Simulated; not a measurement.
The cell of Ge2Mo is invented: species swapped into a database cell of TiGe2 (Fddd, No. 70), with Mo on the Ti sites. Its size is a rough estimate.

```
Ge Mo
1.0
     0.00000    4.40795    4.48019
     2.56995    0.00000    4.48019
     2.56995    4.40795    0.00000
Ge Mo
4 2
Cartesian
  1.2850 0.7284 2.2401
  2.5700 1.4755 4.4802
  2.5700 7.3404 4.4802
  1.2850 3.6795 2.2401
  3.8549 6.6119 6.7203
  2.5700 4.4079 4.4802
```

Computed with DFT PBE, scalar-relativistic, plane waves, PAW. Cutoff 420 eV, Gaussian smearing, Γ-centred meshes. Cell and atoms relax first on a coarse mesh, the cell is then made exact in the group found at 0.06 to 0.08 Å, and last on a converged mesh; the steps can't lower the symmetry of their start. No spin polarisation.

A guess keeps its type if space group and coordination stay and the shape of the cell changes little (axis ratios within about 15 %, angles within 6°); the volume may change.

**Question.** Does it keep its structure type, or change into something else?

**Answer.** It keeps its type. The symmetry stays Fddd (No. 70). The volume per atom shrinks by 8.5 %, from 16.9 to 15.5 Å³. The shortest distance goes from 2.68 Å (Ge–Mo) to 2.63 Å (Ge–Ge). Counting neighbours within 15 % of an atom's shortest distance, the start has Ge 10, Mo 10 and the end Ge 10, Mo 10.

The zero of energy is the elements' standard structures at the same level; no fitted shifts are applied.

**Question.** At what energy does it end?

**Answer.** −0.05 eV/atom.

The last run used an 8×8×8 mesh for its 6-atom cell and Gaussian smearing of 0.10 eV. Symmetry constrained the relaxation, so the result can be a saddle point. Another cell of the same search, in I4/mmm, lies 95 meV/atom lower, so this cell isn't the stable form at this level. A cell as deposited in COD, relaxed alike (Pnma), lies 21 meV/atom below the lowest cell that the search refined.

Wall-clock times, where recorded: PBE single point (6 atoms), 19 s; PBE cell relaxation (4 runs, 3 to 12 atoms), 29 s to 7.4 min each. They ran on one thread of Intel Xeon Platinum 8259CL (Skylake/Cascade Lake). Launch command: `dft run input.yaml --threads 1 --pin off --max-ram 2560MiB --backend cpu --events-out ev --progress --plain --runs-dir out`. The times give a sense of scale, and aren't a controlled comparison. The hosts were shared, and the program was a development build.
